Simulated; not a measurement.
Rh: predicting SCF behaviour

System: Rh, a measured crystal structure (space group Fm-3m); the cell holds 1 atom. Source: COD entry 9012958; it may be a high-temperature, high-pressure or metastable form.

```
Rh
1.0
     0.00000    1.89785    1.89785
     1.89785    0.00000    1.89785
     1.89785    1.89785    0.00000
Rh
1
Direct
  0.00000 0.00000 0.00000
```

Numbers behind element symbols give the atom's place in this list.

These are results of DFT, PBE, PAW, plane waves, scalar-relativistic (development build ahead of 0.2.0), not measurements.

```
Plane-wave cutoff : 420 eV
k-point mesh      : 14×14×14 (Γ-centred)
Occupations       : Fermi–Dirac smearing, 0.1 eV
Spin              : off
```

The starting density is a sum of atomic densities corrected by a trained network, so it is already close to self-consistency.

Default run: converged in 6 iterations, with no gap on the k-mesh. The search for lower states is off, and runs that name a mixer don't switch to direct minimisation.

Q: What happens with tetrahedron occupations (limit 100 iterations)?

A: Converged in 5 iterations: free energy shifted by +24.7 meV/atom, zero-width estimate shifted by +3.5 meV/atom, pressure 7.4 GPa against 7.8.

Q: What happens with cutoff 30 eV (limit 100 iterations)?

A: Input refused. inconsistent input (basis.ecutwfc, kpoints): the smallest per-k basis holds n_pw = 1 plane waves (k-point 0, counted from 0 among those solved) but the deck needs at least 10 band(s) per channel, and no run solves more bands than the smallest per-k basis has plane waves [...]

Q: Outcome with Anderson, β 0.8, backtracking line search (limit 100 iterations)?

A: Converged in 4 iterations: the same free energy.

Q: Rank these settings by the iterations they needed, fewest first.
A. Anderson, β 1.0, history 2, no preconditioner
B. Anderson, β 0.8, backtracking line search
C. linear mixing, β 0.2, Kerker
D. 2 bands beyond the filled ones

A: B (4), A (5), D (6), C (27).

Run times: 6 of the runs behind this took 0.68 to 1.5 s of wall time each (median 0.97 s), on 2 threads of Arm Neoverse V1. Launch command: `dft run input.yaml --threads 2 --pin off --max-ram 5120MiB --backend cpu --events-out ev --progress --plain --runs-dir out`. The hosts were shared with other jobs, which can slow a run.
